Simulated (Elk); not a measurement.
# AlP (F-43m): what TB-mBJ changes

```xyz
2
Lattice="0.0000 2.7255 2.7255 2.7255 0.0000 2.7255 2.7255 2.7255 0.0000" Properties=species:S:1:pos:R:3 pbc="T T T"
Al    0.0000    0.0000    0.0000
P     4.0882    4.0882    4.0882
```

The conventional cell has a = 5.451 Å, b = 5.451 Å, c = 5.451 Å, α = 90.00°, β = 90.00°, γ = 90.00°. Al (atom 1) is surrounded by 4 P at 2.36 Å. P (atom 2) has 4 Al at 2.36 Å as nearest neighbours.

Computed, not measured; unless marked otherwise by LDA, all-electron APW+lo in Elk 11.2.3 with local patches, scalar-relativistic. k mesh 8×8×8, Fermi-Dirac smearing of 0.027 eV, RKmax 7.5. Cell and positions are as listed in the database, not relaxed.

Task: The LDA gap on a 16×16×16 mesh is 1.439 eV. What does the TB-mBJ potential give (16×16×16 mesh)?

Result: 2.338 eV with c = 1.163; the least direct gap is 4.291 eV.

Task: How do the optical peaks compare (independent particles; heights depend on the line widths given, and the highest peak can be another feature in each run)?

Result: LDA:

* Window top: 25 eV
* Line width: 0.1088 eV
* Further gaussian width: 0.3 eV
* Highest loss peak energy x: 17 eV
* Highest loss peak height x: 6.546
* Highest eps2 peak energy x: 4.406 eV
* Highest eps2 peak height x: 25.32

TB-mBJ:

| Item | Value |
| --- | --- |
| Window top | 25 eV |
| Line width | 0.1361 eV |
| Further gaussian width | 0.3 eV |
| Highest loss peak energy x | 17.46 eV |
| Highest loss peak height x | 6.178 |
| Highest eps2 peak energy x | 5.157 eV |
| Highest eps2 peak height x | 20.22 |
| Refractive index at 1 eV, x-polarised | 2.674 |

Task: How do the band masses compare? Directions are Cartesian, branches that no parabola fits are left out, and branches are counted from each run's own edge, so equal numbers needn't be the same band.

Result: LDA:

```
Band gap : 1.439 eV
```

```csv
side,k a (r.l.u.),k b (r.l.u.),k c (r.l.u.),direction,number,level from edge (eV),band mass (mₑ)
conduction,0.5,0.5,0,100,1,0,0.242
conduction,0.5,0.5,0,001,1,0,0.783
conduction,0.5,0.5,0,110,1,0,0.242
conduction,0.5,0.5,0,111,1,0,0.315
valence,0,0,0,110,3,0,-0.146
valence,0,0,0,110,2,0,-0.538
valence,0,0,0,111,3,0,-0.135
```

TB-mBJ:

```json
{"Band gap": "2.338 eV"}
```

| side | k a (r.l.u.) | k b (r.l.u.) | k c (r.l.u.) | direction | number | level from edge (eV) | band mass (mₑ) |
| --- | --- | --- | --- | --- | --- | --- | --- |
| conduction | 0.5 | 0.5 | 0 | 100 | 1 | 0 | 0.28 |
| conduction | 0.5 | 0.5 | 0 | 001 | 1 | 0 | 0.826 |
| conduction | 0.5 | 0.5 | 0 | 110 | 1 | 0 | 0.28 |
| conduction | 0.5 | 0.5 | 0 | 111 | 1 | 0 | 0.359 |
| valence | 0 | 0 | 0 | 110 | 3 | 0 | -0.191 |
| valence | 0 | 0 | 0 | 111 | 3 | 0 | -0.175 |

Task: On TB-mBJ bands, with local fields and a 10×10×10 mesh, what does TDDFT give with the bootstrap kernel?

Result: 

| Quantity | Value |
| --- | --- |
| Window top | 25 eV |
| Line width | 0.1361 eV |
| Further gaussian width | 0.3 eV |
| Highest loss peak energy x | 17.24 eV |
| Highest loss peak height x | 2.774 |
| Highest eps2 peak energy x | 4.928 eV |
| Highest eps2 peak height x | 17.51 |
| Refractive index at 1 eV, x-polarised | 2.593 |

Known limits: an audit marked the listed cell as up to 0.3 per cent off later refinements; TB-mBJ has no energy functional, levels alone carry meaning; semilocal gaps are low, and what follows the gap (onsets, screening, light masses) shifts with it; this read-out of Elk was held against a second program or published values on a few crystals only; spectra summed at the mesh points alone; without spin-orbit coupling, bands that meet at the valence top are not the light and heavy holes of experiment; TB-mBJ tends to narrow bands, so its masses often come out heavy; local fields cut at few waves.

Timing: 8 timed runs behind this (inputs of 2 atoms) needed 13 s to 4.2 min of wall time each (median 21 s), on one thread of Arm Neoverse V1. Launch command: `OMP_NUM_THREADS=1 elk`. The hosts were shared with other jobs.
